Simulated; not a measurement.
# Cu3Pd (Pm-3m): a series of runs

The runs below take Cu3Pd through band structure, with HSE06, HSE03, HSEsol.

All numbers are computed with an electronic-structure code; they aren't measurements. Logs are shortened: lines on timing, memory, paths and dates and some standing lists are left out, and cuts for length are marked.

### 1 The structure

The structure is cubic, space group Pm-3m (No. 221). The conventional cell has a = 3.690 Å, b = 3.690 Å, c = 3.690 Å, α = 90.00°, β = 90.00°, γ = 90.00°. Around Pd (site symmetry m-3m) lie 12 Cu at 2.61 Å. Around Cu (site symmetry 4/mmm) lie 4 Pd at 2.61 Å and 8 Cu at 2.61 Å.

### 2 Band structure, HSE06

File input:

```
crystal:
  lattice:
    - [3.69, 0.0, 0.0]
    - [0.0, 3.69, 0.0]
    - [0.0, 0.0, 3.69]
  atoms:
    - { symbol: Pd, position: [0.0, 0.0, 0.0] }
    - { symbol: Cu, position: [0.5, 0.5, 0.0] }
    - { symbol: Cu, position: [0.5, 0.0, 0.5] }
    - { symbol: Cu, position: [0.0, 0.5, 0.5] }
hamiltonian:
  xc: hse06
  pseudopotentials: { kind: paw }
kpoints:
  mp_grid: { grid: [4, 4, 4] }
  band_path:
    path:
      - [[0.0, 0.0, 0.0], [0.0, 0.5, 0.0], [0.5, 0.5, 0.0], [0.0, 0.0, 0.0], [0.5, 0.5, 0.5], [0.0, 0.5, 0.0]]
      - [[0.5, 0.5, 0.0], [0.5, 0.5, 0.5]]
    npoints: 4
scf:
  occupations: { method: fermi_dirac, width: 0.05 }
  n_extra_bands: 10
output:
  forces: true
  stress: true
  eigenvalues: true
  fatbands: false
```

Potentials or basis: built-in PAW.

The program printed:

```text
Warning: output.stress: scf.convergence.dr2_threshold = 1e-7 eV (the SCF's general default) is looser than the 4e-10 eV advised for a printed stress (1e-10 eV for each atom of the cell: 4). What an SCF threshold leaves in a stress goes as its square root, and in the free energy as the threshold itself, and one threshold admits the most on a small cell: of the crystals measured, under no hybrid functional and no lock of the moments, on runs that ended without the residual-converged pass, on stresses that held no estimate of that error, the worst erred by over 100 MPa in a component at 1e-7 eV an atom and by under 5 at 1e-10. Set scf.convergence.dr2_threshold to 4e-10 eV or tighter. The threshold is an SCF's pass mark: one that does not reach it within its budget of iterations ends unconverged, or closes short of it on a stop that the run arms, and scf.convergence.dr2_threshold's page says what that costs each kind of run
Warning: output.stress: scf.exx.energy_threshold = 1e-6 eV is looser than the 4e-8 eV advised for a stress under a hybrid functional (1e-8 eV for each atom of the cell: 4). Every SCF of the exchange loop can meet its threshold on dr2 while the loop round them stops early: no threshold on dr2 bounds what that leaves in the stress. Set scf.exx.energy_threshold to 4e-8 eV or tighter. The threshold is the loop's pass mark: a loop that does not reach it within its budget of cycles ends unconverged, and scf.exx.energy_threshold's page has the law
scf.n_extra_bands = 10 over 38 filled bands (N_el = 75.0): the run solves 48 bands
GPUs: using 1 of 1 available (devices: 1).
Engine: dft, x86_64-unknown-linux-gnu
Pseudopotentials: kind: paw
Pseudopotential: Pd, paw, valence charge 18, recommended cutoff 420 eV (normal), Pd.paw
Pseudopotential: Cu, paw, valence charge 19, recommended cutoff 420 eV (normal), Cu.paw
Functional definition: HSE06
  parameter a = 0.25
  parameter omega = 0.11/bohr
  exchange = pbe_x - a*pbe_x_sr(omega) + a*exact_x_sr(omega)
  correlation = pbe_c
device memory: the entry about to start is reckoned to put 0.8 GiB on a device that reports 50.9 GiB free (of which the cap on the GPU budget leaves the run 18.0 GiB)
GPU FFT provider: cuFFT
GPU libraries: cuBLAS 13.8.2, cuFFT 12.4.0, cuSOLVER 12.3.4
Crystal: 4 atoms, lattice volume = 50.243 Å³
Basis set: ecut = 420 eV, 1021 PW (Γ), exchange–correlation on 50×50×50 points (8 copies of the dense FFT grid, shifted against one another)
Bands: 48, of which v1, the nominal top of the filled ones, is band 38 counted from 1 (37 counted from 0)
Symmetry: 48 space group operations
Space group: Pm-3m (ITA 221), of the structure as read, at distance tolerance 3.7e-5 Å
k-points: 10 of 64
Non-local potential: Pd, projectors of the file, l = 0: 2, l = 1: 2, l = 2: 2, l = 3: 1
Non-local potential: Cu, projectors of the file, l = 0: 3, l = 1: 2, l = 2: 3, l = 3: 1
[... 71 lines left out ...]
device memory: the entry about to start is reckoned to put 0.7 GiB on a device that reports 59.9 GiB free (of which the cap on the GPU budget leaves the run 18.0 GiB)
NSCF: frozen V_eff on 26 k-points, pencils in batches of 32, up to order 212
hybrid SCF converged: 3 outer / 14 inner (+8 warm-up), last move |dexx| = 4.85e-9 eV, tail = 7.31e-9 eV
Stability not checked: this state was not tested for a lower state beside it, because the functional holds exact exchange (a hybrid, or Hartree-Fock), whose exchange loop this test does not read (fock_operator; see scf.lower_state_search)
Free energy (F): -26848.394666 eV
Frozen-core exchange: fock
Harris-Foulkes:  -26848.394666 eV  (|F-HF|=1.16e-9)
Internal energy: -26848.376429 eV  (E = F + TS)
E sigma→0 (E₀):  -26848.385547 eV
Entropy (-TS):   -0.018236 eV (-4.559 meV/atom)
Fermi energy:    16.963007 eV
--- Per-component energies (eV) ---
  E_band       = -1407.961944
  E_kinetic    = 1421.297248
  E_local      = -14118.480634  (includes V_loc(G=0)·N_el)
  E_nonlocal   = 1426.821844
  E_hartree    = 6215.766564
  E_xc         = -349.443203
  E_vxc        = -442.009128  (∫ρ·V_xc dr)
  E_exx        = -398.130354  (= α·E_x^exact, valence–valence)
  E_paw        = -8461.572944  (= ΣΔE_a)
  E_vpaw       = -1330.861410  (= ΣTr[D̂ρ^β])
  E_aug_tail   = 0.000881  (compensation charges beyond the density's cutoff)
  E_ewald      = -12583.404094
  E_core_change = -1.231737  (= ΣΔE_core)
  E_smearing   = -0.018236  (= −TS)
  E_closure    = -0.000000  (closes the sum)
  Σ components = -26848.394666   (vs F -26848.394666, Δ=0.00e0)
--- Forces (eV/Å), atoms counted from 1 ---
  atom   1  Pd    -0.00000000     0.00000000    -0.00000000
  atom   2  Cu     0.00000000     0.00000000     0.00000000
  atom   3  Cu    -0.00000000    -0.00000000     0.00000000
  atom   4  Cu     0.00000000     0.00000000    -0.00000000
  max |Σ_I F_I| component: 6.71e-29 eV/Å
--- Stress (GPa, compression-positive) ---
        2.633318       0.000000       0.000000
       -0.000000       2.633318       0.000000
        0.000000       0.000000       2.633318
  P = ⅓ Tr σ = 2.6333 GPa (26.333 kbar)
--- Band table (eV; the first three rows and the last of 10) ---
  k-point 0: bands = ["-100.7732", "-100.7609", "-100.7609", "-71.6202", "-56.6230", "-56.6230", "-56.6230", "-56.5601", "-56.5601", "-56.5601", "-56.5450", "-56.5450", "-56.5450", "-36.0266", "-36.0266", "-36.0266", "7.7094", "10.7473", "10.7473", "11.4505", "11.4505", "11.4505", "11.4769", "13.1955", "13.1955", "13.1955", "14.0712", "14.0712", "14.5395", "14.8186", "14.8186", "14.8186", "15.2971", "15.2971", "15.9857", "15.9857", "15.9857", "19.7762", "19.7762", "19.7762", "26.4520", "26.6824", "26.6824", "30.4908", "30.4908", "30.4908", "32.8085", "32.8085"]
  k-point 1: bands = ["-100.7716", "-100.7623", "-100.7608", "-71.6202", "-56.6185", "-56.6185", "-56.6138", "-56.5613", "-56.5613", "-56.5602", "-56.5538", "-56.5482", "-56.5482", "-36.0308", "-36.0266", "-36.0266", "8.5503", "11.0518", "11.1043", "11.6804", "11.7394", "11.7572", "11.7572", "12.9408", "13.4219", "13.4219", "13.8711", "14.0886", "14.0886", "14.1453", "14.3295", "14.8133", "14.8944", "15.0774", "15.0972", "15.0972", "15.9601", "16.8573", "21.7011", "21.7011", "26.5987", "26.6028", "28.9555", "28.9555", "29.2994", "30.3533", "30.8670", "32.9011"]
  k-point 2: bands = ["-100.7689", "-100.7649", "-100.7608", "-71.6201", "-56.6132", "-56.6132", "-56.6005", "-56.5665", "-56.5637", "-56.5637", "-56.5606", "-56.5509", "-56.5509", "-36.0348", "-36.0266", "-36.0266", "10.4950", "10.5694", "11.5701", "12.1203", "12.1769", "12.4751", "12.5322", "12.5322", "12.8631", "12.8631", "13.7472", "13.8303", "13.9338", "13.9338", "13.9548", "14.2646", "14.2824", "14.2824", "14.8081", "14.8624", "14.9021", "15.9358", "25.0750", "25.0750", "25.3247", "25.3247", "26.4923", "26.7208", "28.4954", "29.0154", "35.8410", "35.8435"]
  k-point 9: bands = ["-100.7648", "-100.7648", "-100.7648", "-71.6196", "-56.6568", "-56.5930", "-56.5930", "-56.5930", "-56.5729", "-56.5729", "-56.5359", "-56.5359", "-56.5359", "-36.0349", "-36.0349", "-36.0349", "10.7656", "10.7656", "10.7656", "11.6342", "13.1070", "13.1070", "13.1217", "13.1217", "13.1217", "13.1275", "13.1275", "13.1275", "14.6400", "14.6400", "14.6400", "15.3320", "15.3320", "15.3320", "15.5999", "15.5999", "16.5059", "17.2338", "17.2338", "17.2338", "22.9754", "22.9754", "22.9754", "23.6381", "37.7803", "37.7803", "37.7803", "38.1788"]
```

bands.tsv:

```text
# k_distance	band_0	band_1	band_2	band_3	band_4	band_5	band_6	band_7	band_8	band_9	band_10	band_11	band_12	band_13	band_14	band_15	band_16	band_17	band_18	band_19	band_20	band_21	band_22	band_23	band_24	band_25	band_26	band_27	band_28	band_29	band_30	band_31	band_32	band_33	band_34	band_35	band_36	band_37	band_38	band_39	band_40	band_41	band_42	band_43	band_44	band_45	band_46	band_47
[... 41 lines left out ...]
6.436841	-117.727829	-117.727829	-117.727829	-88.582563	-73.619781	-73.555981	-73.555981	-73.555981	-73.535898	-73.535898	-73.498877	-73.498877	-73.498877	-52.997948	-52.997948	-52.997948	-6.197414	-6.197414	-6.197414	-5.328786	-3.855994	-3.855994	-3.841297	-3.841297	-3.841297	-3.835472	-3.835472	-3.835472	-2.323043	-2.323043	-2.323043	-1.630997	-1.630997	-1.630997	-1.363117	-1.363117	-0.457061	0.270817	0.270817	0.270817	6.012380	6.012380	6.012380	6.675146	20.817321	20.817321	20.817321	21.215798
```

Run time: 50 s. Hardware: 1 × NVIDIA H100 80GB HBM3 with 2 threads of AMD EPYC 7R13 (Zen 3), shared host; peak memory 1.9 GiB.

Results:

| Property | Result |
| --- | --- |
| Free energy | -26848.3947 eV |
| Pressure | 2.6 GPa |
| Band gap on the k mesh | none (metal or under the smearing width) |

Levels at the corners of the path, in eV from the Fermi level:
| point | band 34 | band 35 | band 36 | band 37 | band 38 | band 39 | band 40 | band 41 |
| --- | --- | --- | --- | --- | --- | --- | --- | --- |
| Γ | -1.67 | -0.98 | -0.98 | -0.98 | 2.81 | 2.81 | 2.81 | 9.49 |
| X | -2.68 | -2.15 | -2.10 | -2.06 | -1.03 | 8.11 | 8.11 | 8.36 |
| M | -2.56 | -2.40 | -2.40 | -0.09 | -0.09 | 1.38 | 1.55 | 10.60 |
| Γ | -1.67 | -0.98 | -0.98 | -0.98 | 2.81 | 2.81 | 2.81 | 9.49 |
| R | -1.63 | -1.36 | -1.36 | -0.46 | 0.27 | 0.27 | 0.27 | 6.01 |
| X | -2.68 | -2.15 | -2.10 | -2.06 | -1.03 | 8.11 | 8.11 | 8.36 |
| M | -2.56 | -2.40 | -2.40 | -0.09 | -0.09 | 1.38 | 1.55 | 10.60 |
| R | -1.63 | -1.36 | -1.36 | -0.46 | 0.27 | 0.27 | 0.27 | 6.01 |

Caveat: the k mesh is coarse (spacing up to 0.43 Å⁻¹), so the values aren't converged, least of all with exact exchange; the pressure holds a Pulay correction of +0.4 GPa for the finite cutoff; the PAW data sets come from PBE, with cores solved anew for the run's functional, which leaves a small shift of forces and pressure; the thresholds are loose for stress.

### 3 Band structure, HSE03

input: that of step 2 with these lines changed.

```diff
@@ -11,3 +11,3 @@
 hamiltonian:
-  xc: hse06
+  xc: { exchange: pbe, correlation: pbe, exx: { coeff: 0.25, omega: 0.3 } }
   pseudopotentials: { kind: paw }
```

Potentials or basis: built-in PAW.

The program printed:

```text
Warning: output.stress: scf.convergence.dr2_threshold = 1e-7 eV (the SCF's general default) is looser than the 4e-10 eV advised for a printed stress (1e-10 eV for each atom of the cell: 4). What an SCF threshold leaves in a stress goes as its square root, and in the free energy as the threshold itself, and one threshold admits the most on a small cell: of the crystals measured, under no hybrid functional and no lock of the moments, on runs that ended without the residual-converged pass, on stresses that held no estimate of that error, the worst erred by over 100 MPa in a component at 1e-7 eV an atom and by under 5 at 1e-10. Set scf.convergence.dr2_threshold to 4e-10 eV or tighter. The threshold is an SCF's pass mark: one that does not reach it within its budget of iterations ends unconverged, or closes short of it on a stop that the run arms, and scf.convergence.dr2_threshold's page says what that costs each kind of run
Warning: output.stress: scf.exx.energy_threshold = 1e-6 eV is looser than the 4e-8 eV advised for a stress under a hybrid functional (1e-8 eV for each atom of the cell: 4). Every SCF of the exchange loop can meet its threshold on dr2 while the loop round them stops early: no threshold on dr2 bounds what that leaves in the stress. Set scf.exx.energy_threshold to 4e-8 eV or tighter. The threshold is the loop's pass mark: a loop that does not reach it within its budget of cycles ends unconverged, and scf.exx.energy_threshold's page has the law
scf.n_extra_bands = 10 over 38 filled bands (N_el = 75.0): the run solves 48 bands
GPUs: using 1 of 1 available (devices: 1).
[... 4 set-up lines as earlier in the session ...]
Functional definition: unnamed
  parameter a_1 = 0.25
  parameter omega_1 = 0.3/angstrom
  exchange = pbe_x + (-a_1)*pbe_x_sr(omega_1) + a_1*exact_x_sr(omega_1)
[... 1 set-up line as earlier in the session ...]
device memory: the entry about to start is reckoned to put 0.8 GiB on a device that reports 58.8 GiB free (of which the cap on the GPU budget leaves the run 18.0 GiB)
GPU FFT provider: cuFFT
GPU libraries: cuBLAS 13.8.2, cuFFT 12.4.0, cuSOLVER 12.3.4
Crystal: 4 atoms, lattice volume = 50.243 Å³
[... 95 lines left out ...]
  E_nonlocal   = 1426.115303
  E_hartree    = 6214.694174
  E_xc         = -354.928122
  E_vxc        = -447.559067  (∫ρ·V_xc dr)
  E_exx        = -384.699849  (= α·E_x^exact, valence–valence)
  E_paw        = -8469.117283  (= ΣΔE_a)
  E_vpaw       = -1338.157281  (= ΣTr[D̂ρ^β])
  E_aug_tail   = 0.000880  (compensation charges beyond the density's cutoff)
  E_ewald      = -12583.404094
  E_core_change = -1.229147  (= ΣΔE_core)
  E_smearing   = -0.018922  (= −TS)
  E_closure    = 0.000003  (closes the sum)
  Σ components = -26848.370040   (vs F -26848.370040, Δ=0.00e0)
--- Forces (eV/Å), atoms counted from 1 ---
  atom   1  Pd    -0.00000000    -0.00000000     0.00000000
  atom   2  Cu     0.00000000    -0.00000000    -0.00000000
  atom   3  Cu     0.00000000    -0.00000000    -0.00000000
  atom   4  Cu     0.00000000     0.00000000    -0.00000000
  max |Σ_I F_I| component: 6.49e-29 eV/Å
--- Stress (GPa, compression-positive) ---
        2.838586      -0.000000       0.000000
       -0.000000       2.838586      -0.000000
        0.000000       0.000000       2.838586
  P = ⅓ Tr σ = 2.8386 GPa (28.386 kbar)
--- Band table (eV; the first three rows and the last of 10) ---
  k-point 0: bands = ["-100.5975", "-100.5851", "-100.5851", "-71.4398", "-56.4470", "-56.4470", "-56.4470", "-56.3842", "-56.3842", "-56.3842", "-56.3689", "-56.3689", "-56.3689", "-35.8459", "-35.8459", "-35.8459", "7.9224", "10.9315", "10.9315", "11.6285", "11.6285", "11.6285", "11.6588", "13.3669", "13.3669", "13.3669", "14.2370", "14.2370", "14.6999", "14.9650", "14.9650", "14.9650", "15.4500", "15.4500", "16.1099", "16.1099", "16.1099", "19.7177", "19.7177", "19.7177", "26.3137", "26.5361", "26.5361", "30.3522", "30.3522", "30.3522", "32.6621", "32.6621"]
  k-point 1: bands = ["-100.5959", "-100.5866", "-100.5850", "-71.4397", "-56.4424", "-56.4424", "-56.4378", "-56.3854", "-56.3854", "-56.3844", "-56.3778", "-56.3721", "-56.3721", "-35.8504", "-35.8459", "-35.8459", "8.7563", "11.2338", "11.2863", "11.8576", "11.9193", "11.9338", "11.9338", "13.1136", "13.5913", "13.5913", "14.0374", "14.2457", "14.2457", "14.3096", "14.4912", "14.9631", "15.0458", "15.2322", "15.2358", "15.2358", "16.0894", "16.8742", "21.6039", "21.6039", "26.4571", "26.4585", "28.8113", "28.8113", "29.1572", "30.2083", "30.7160", "32.7538"]
  k-point 2: bands = ["-100.5932", "-100.5891", "-100.5851", "-71.4397", "-56.4371", "-56.4371", "-56.4245", "-56.3910", "-56.3879", "-56.3879", "-56.3848", "-56.3749", "-56.3749", "-35.8550", "-35.8461", "-35.8461", "10.6750", "10.7444", "11.7488", "12.2950", "12.3542", "12.6509", "12.7032", "12.7032", "13.0349", "13.0349", "13.8960", "13.9825", "14.0951", "14.0951", "14.1177", "14.4271", "14.4380", "14.4380", "14.9610", "15.0204", "15.0350", "16.0701", "24.9432", "24.9432", "25.1852", "25.1852", "26.3506", "26.5867", "28.3477", "28.8631", "35.6876", "35.6876"]
  k-point 9: bands = ["-100.5891", "-100.5891", "-100.5891", "-71.4391", "-56.4809", "-56.4172", "-56.4172", "-56.4172", "-56.3966", "-56.3966", "-56.3599", "-56.3599", "-56.3599", "-35.8544", "-35.8544", "-35.8544", "10.9493", "10.9493", "10.9493", "11.8139", "13.2763", "13.2763", "13.2918", "13.2918", "13.2918", "13.2985", "13.2985", "13.2985", "14.7862", "14.7862", "14.7862", "15.4594", "15.4594", "15.4594", "15.7151", "15.7151", "16.5330", "17.2287", "17.2287", "17.2287", "22.8493", "22.8493", "22.8493", "23.5034", "37.6506", "37.6506", "37.6506", "38.0517"]
```

bands.tsv:

```text
# k_distance	band_0	band_1	band_2	band_3	band_4	band_5	band_6	band_7	band_8	band_9	band_10	band_11	band_12	band_13	band_14	band_15	band_16	band_17	band_18	band_19	band_20	band_21	band_22	band_23	band_24	band_25	band_26	band_27	band_28	band_29	band_30	band_31	band_32	band_33	band_34	band_35	band_36	band_37	band_38	band_39	band_40	band_41	band_42	band_43	band_44	band_45	band_46	band_47
[... 41 lines left out ...]
6.436841	-117.577455	-117.577455	-117.577455	-88.427453	-73.469314	-73.405608	-73.405608	-73.405608	-73.384935	-73.384935	-73.348292	-73.348292	-73.348292	-52.842720	-52.842720	-52.842720	-6.039095	-6.039095	-6.039095	-5.174425	-3.712043	-3.712043	-3.696591	-3.696591	-3.696591	-3.689849	-3.689849	-3.689849	-2.202129	-2.202129	-2.202129	-1.529003	-1.529003	-1.529003	-1.273297	-1.273297	-0.455335	0.240309	0.240309	0.240309	5.860956	5.860956	5.860956	6.515018	20.662233	20.662233	20.662233	21.063303
```

Wall time 38 s (1 × NVIDIA H100 80GB HBM3 with 2 threads of AMD EPYC 7R13 (Zen 3), shared host); peak memory 1.9 GiB.

What came out:

```yaml
Free_energy: -26848.3700 eV
Pressure: 2.8 GPa
Band_gap_on_the_k_mesh: none (metal or under the smearing width)
```

Levels at the corners of the path, in eV from the Fermi level:
| point | band 34 | band 35 | band 36 | band 37 | band 38 | band 39 | band 40 | band 41 |
| --- | --- | --- | --- | --- | --- | --- | --- | --- |
| Γ | -1.54 | -0.88 | -0.88 | -0.88 | 2.73 | 2.73 | 2.73 | 9.33 |
| X | -2.55 | -2.03 | -1.97 | -1.95 | -0.92 | 7.95 | 7.95 | 8.20 |
| M | -2.44 | -2.27 | -2.27 | -0.08 | -0.08 | 1.31 | 1.47 | 10.43 |
| Γ | -1.54 | -0.88 | -0.88 | -0.88 | 2.73 | 2.73 | 2.73 | 9.33 |
| R | -1.53 | -1.27 | -1.27 | -0.46 | 0.24 | 0.24 | 0.24 | 5.86 |
| X | -2.55 | -2.03 | -1.97 | -1.95 | -0.92 | 7.95 | 7.95 | 8.20 |
| M | -2.44 | -2.27 | -2.27 | -0.08 | -0.08 | 1.31 | 1.47 | 10.43 |
| R | -1.53 | -1.27 | -1.27 | -0.46 | 0.24 | 0.24 | 0.24 | 5.86 |

Caveat: the k mesh is coarse (spacing up to 0.43 Å⁻¹), so the values aren't converged, least of all with exact exchange; the pressure holds a Pulay correction of +0.4 GPa for the finite cutoff; the PAW data sets come from PBE, with cores solved anew for the run's functional, which leaves a small shift of forces and pressure; the thresholds are loose for stress.

(Part 1 of 2 ends here.)
